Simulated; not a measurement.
Nb2AsC, 8 atoms in the cell. Symmetry: P6_3/mmc, No. 194, hexagonal system. The conventional cell has a = 3.357 Å, b = 3.357 Å, c = 11.932 Å, α = 90.00°, β = 90.00°, γ = 120.00°. Nb (site symmetry 3m) is surrounded by 3 C at 2.24 Å. Around As (site symmetry -6m2) lie 6 Nb at 2.68 Å. C (site symmetry -3m) has 6 Nb at 2.24 Å as nearest neighbours. The cell comes from a database or a generator and needn't be the stable form of this composition.

- Program: an electronic-structure code
- Task: band structure
- Functional: PBEsol
- Potentials or basis: built-in PAW
- Cutoff: 420 eV (not typed: the program's choice for these potentials)
- k mesh: 9 × 9 × 3
- Occupations: fermi-dirac, width 0.05 eV
- Spin: no spin polarisation
- Hubbard terms: Nb d U = 2 eV
- Path: [["G", "M", "K", "G", "A", "L", "H", "A"], ["L", "M"], ["K", "H"]]
- Points for each segment of the path: 10
- Hubbard projectors: ortho-atomic (the default)
- Double counting: fll (the default)

Potentials or basis: built-in PAW.

Launch:

```console
$ dft run input.yaml --threads 4 --pin off --max-ram 11264MiB --backend cpu --events-out ev --progress --plain --runs-dir out
```

Hardware: 4 threads of Arm Neoverse V2 (shared host).

Q: How long does it take, and how much memory?

A: Wall time 9.9 s on 4 threads of Arm Neoverse V2, on a shared host, peak memory 0.98 GiB. Counts: scf iterations 8, plane waves 2283, k points 24, bands 65.
